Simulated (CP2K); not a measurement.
Here is a CP2K 2026.2 calculation.

File sic_charges.inp:

```
&GLOBAL
  PROJECT sic_charges
  RUN_TYPE ENERGY_FORCE
  PRINT_LEVEL LOW
&END GLOBAL
&FORCE_EVAL
  METHOD QS
  STRESS_TENSOR ANALYTICAL
  &DFT
    BASIS_SET_FILE_NAME BASIS_pob
    POTENTIAL_FILE_NAME POTENTIAL_UZH
    &MGRID
      CUTOFF 500
      REL_CUTOFF 60
      NGRIDS 5
    &END MGRID
    &QS
      METHOD GAPW
      EPS_DEFAULT 1.0E-9
    &END QS
    &KPOINTS
      SCHEME MONKHORST-PACK 10 10 5
      GAMMA_CENTERED T
      SYMMETRY T
      SYMMETRY_BACKEND SPGLIB
    &END KPOINTS
    &SCF
      SCF_GUESS ATOMIC
      EPS_SCF 1.0E-6
      MAX_SCF 100
      ADDED_MOS 14
      CHOLESKY OFF
      EPS_EIGVAL 1.0E-7
      &DIAGONALIZATION ON
        ALGORITHM STANDARD
      &END DIAGONALIZATION
      &MIXING ON
        METHOD BROYDEN_MIXING
        ALPHA 0.2
        BETA 1.5
        NBUFFER 8
      &END MIXING
      &SMEAR ON
        METHOD FERMI_DIRAC
        ELECTRONIC_TEMPERATURE [K] 580.226
      &END SMEAR
    &END SCF
    &XC
      &XC_FUNCTIONAL
        &GGA_X_PBE
        &END GGA_X_PBE
        &GGA_C_PBE
        &END GGA_C_PBE
      &END XC_FUNCTIONAL
    &END XC
    &PRINT
      &KPOINTS ON
      &END KPOINTS
      &MULLIKEN ON
      &END MULLIKEN
      &MO ON
        ENERGIES T
        OCCUPATION_NUMBERS T
        &EACH
          QS_SCF 0
        &END EACH
        ADD_LAST NUMERIC
      &END MO
      &LOWDIN ON
      &END LOWDIN
      &HIRSHFELD ON
        SHAPE_FUNCTION GAUSSIAN
      &END HIRSHFELD
      &VORONOI ON
        VORONOI_RADII UNITY
      &END VORONOI
    &END PRINT
  &END DFT
  &SUBSYS
    &CELL
      ABC 3.0760000000 3.0760000000 5.0480000000
      ALPHA_BETA_GAMMA 90.0000000000 90.0000000000 120.0000000004
      PERIODIC XYZ
    &END CELL
    &COORD
      Si  1.5380000002 0.8879647139 2.5240000000
      Si  -0.0000000002 1.7759294281 0.0000000000
      C   1.5380000002 0.8879647139 4.4674800000
      C   -0.0000000002 1.7759294281 1.9434800000
    &END COORD
    &KIND Si
      BASIS_SET pob-DZVP-rev2
      POTENTIAL ALL
      LEBEDEV_GRID 110
      RADIAL_GRID 80
    &END KIND
    &KIND C
      BASIS_SET pob-DZVP-rev2
      POTENTIAL ALL
      LEBEDEV_GRID 110
      RADIAL_GRID 80
    &END KIND
    &PRINT
      &ATOMIC_COORDINATES ON
      &END ATOMIC_COORDINATES
      &CELL ON
      &END CELL
    &END PRINT
  &END SUBSYS
  &PRINT
    &FORCES ON
    &END FORCES
    &STRESS_TENSOR ON
    &END STRESS_TENSOR
  &END PRINT
&END FORCE_EVAL
```

Potentials or basis: all electrons (GAPW); pob-DZVP-rev2 basis.

Launch:

```sh
$ OMP_NUM_THREADS=1 cp2k.psmp -i sic_charges.inp -o sic_charges.out
```

**Question.** Predict the Mulliken charges.

**Answer.** Si -0.06; C +0.06 e.

**Question.** Predict the Hirshfeld charges.

**Answer.** Si -0.63; C +0.63 e.

**Question.** What does it give for the Voronoi charges?

**Answer.** Si +1.27; C -1.27 e.

**Question.** Predict the band gap on the k mesh.

**Answer.** 2.80 eV, indirect (least direct gap 4.39 eV).

**Question.** Predict the pressure.

**Answer.** 6.9 GPa.

Stress tensor (GPa, compression positive):
```
8.68 0.00 0.00
0.00 8.68 0.00
0.00 0.00 3.21
```

Caveat: an odd mesh through Γ misses points on the zone boundary, where band edges often lie; the basis of atomic orbitals isn't converged, which shifts pressures, moduli and gaps.

Cost: the CP2K run behind this (4 atoms in its input) took 26 s on one thread of Arm Neoverse V2. The host was shared, so the time is rough.
